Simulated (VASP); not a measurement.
Input of a VASP 6.6.1 run:

Contents of POSCAR:

```
TlBiTe2
1.0
    2.2633308437      1.3067346719      7.7058774315
   -2.2633308437      1.3067346719      7.7058774315
    0.0000000000     -2.6134693437      7.7058774315
Bi Tl Te
1 1 2
Direct
    0.5000000000      0.5000000000      0.5000000000
    0.0000000000      0.0000000000      0.0000000000
    0.2500000000      0.2500000000      0.2500000000
    0.7500000000      0.7500000000      0.7500000000
```

Contents of INCAR.step1:

```
  PREC = Accurate
  ENCUT = 520
  EDIFF = 1E-6
  ISMEAR = 0
  SIGMA = 0.02
  LREAL = F
  LASPH = T
  NELM = 60
  ALGO = Fast
  ISIF = 2
  LWAVE = F
  LCHARG = T
  GGA = CA
  NBANDS = 28
```

File KPOINTS.step1:

```
regular mesh
0
Gamma
  8 8 8
```

INCAR.step2

```
  PREC = Accurate
  ENCUT = 520
  EDIFF = 1E-6
  ISMEAR = 0
  SIGMA = 0.05
  LREAL = F
  LASPH = T
  NELM = 60
  ALGO = Fast
  ISIF = 2
  LWAVE = F
  LCHARG = F
  GGA = CA
  NBANDS = 28
  ICHARG = 11
```

Contents of KPOINTS.step2:

```
path GLB1,BZGX,QFP1Z,LP
10
line-mode
reciprocal
 0.0000000000  0.0000000000  0.0000000000  G
 0.5000000000  0.0000000000  0.0000000000  L

 0.5000000000  0.0000000000  0.0000000000  L
 0.5000000000  0.1858374287 -0.1858374287  B1

 0.8141625713  0.5000000000  0.1858374287  B
 0.5000000000  0.5000000000  0.5000000000  Z

 0.5000000000  0.5000000000  0.5000000000  Z
 0.0000000000  0.0000000000  0.0000000000  G

 0.0000000000  0.0000000000  0.0000000000  G
 0.3429187143  0.0000000000 -0.3429187143  X

 0.6570812857  0.3429187143  0.0000000000  Q
 0.5000000000  0.5000000000  0.0000000000  F

 0.5000000000  0.5000000000  0.0000000000  F
 0.6570812857  0.6570812857  0.1858374287  P1

 0.6570812857  0.6570812857  0.1858374287  P1
 0.5000000000  0.5000000000  0.5000000000  Z

 0.5000000000  0.0000000000  0.0000000000  L
 0.8141625713  0.3429187143  0.3429187143  P
```

Potentials or basis: VASP PAW LDA potentials, release 64 (Bi_d, Tl_d, Te).

The run is started by

```console
$ cat potpaw_LDA.64/Bi_d/POTCAR potpaw_LDA.64/Tl_d/POTCAR potpaw_LDA.64/Te/POTCAR > POTCAR
$ cp INCAR.step1 INCAR
$ cp KPOINTS.step1 KPOINTS
$ mpirun -np 1 vasp_std > vasp.out
$ cp INCAR.step2 INCAR
$ cp KPOINTS.step2 KPOINTS
$ mpirun -np 1 vasp_std > vasp.out
```

(1) Predict the band gap along the path.

(2) Predict the band gap on the k mesh.

Results:

(1) 0.12 eV, indirect (least direct gap 0.25 eV).

(2) 0.12 eV, indirect (least direct gap 0.25 eV).

Caveat: the log is that of the step along the path at fixed density, whose energy, stress, charges and moments have no meaning; spin-orbit coupling is left out, which as a rule narrows the gap of such compounds by several tenths of an eV.

Run time: the LDA band structure behind this (4 atoms in its input) took 34 min of wall time on one MPI rank of Intel Xeon Platinum 8375C (Ice Lake). The host was shared with other jobs, which can slow a run.
